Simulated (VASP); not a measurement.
Wanted: the native input for a VASP 6.6.1 run.

| Item | Value |
| --- | --- |
| Task | single point |
| Functional | PBE |
| Potentials or basis | VASP PAW PBE potentials, release 64 (Y_sv, Sn_d) |
| Cutoff | 520 eV |
| k mesh | 10 × 10 × 10 |
| Occupations | gaussian, width 0.1 eV |
| Spin | no spin polarisation |
| Dipole correction | no |
| Further INCAR settings | ALGO = Fast; EDIFF = 1e-07; NBANDS = 34 |

The structure of YSn3 lies in POSCAR:

```
YSn3
1.0
    4.7473750400      0.0000000000      0.0000000000
    0.0000000000      4.7473750400      0.0000000000
    0.0000000000      0.0000000000      4.7473750400
Y Sn
1 3
Direct
    0.0000000000      0.0000000000      0.0000000000
    0.0000000000      0.5000000000      0.5000000000
    0.5000000000      0.0000000000      0.5000000000
    0.5000000000      0.5000000000      0.0000000000
```

The cell isn't the ideal one: strained and moved within the space group.

The input as run:

INCAR

```
PREC = Accurate
ENCUT = 520
EDIFF = 1E-7
ISMEAR = 0
SIGMA = 0.1
LREAL = False
LASPH = True
NELM = 100
ALGO = Fast
ISIF = 2
LWAVE = False
LCHARG = False
GGA = PE
NBANDS = 34
```

KPOINTS

```
regular mesh
0
Gamma
  10 10 10
```

Potentials or basis: VASP PAW PBE potentials, release 64 (Y_sv, Sn_d).

The run is started by

```sh
$ cat potpaw_PBE.64/Y_sv/POTCAR potpaw_PBE.64/Sn_d/POTCAR > POTCAR
$ mpirun -np 1 vasp_std > vasp.out
```

It gave:

| Item | Value |
| --- | --- |
| Pressure | -0.8 GPa |
| Band gap on the k mesh | none (metal or under the smearing width) |

Run time: 5.5 min on 1 thread of Intel(R) Xeon(R) Platinum 8488C (Sapphire Rapids), on a shared host, peak memory 0.35 GiB.
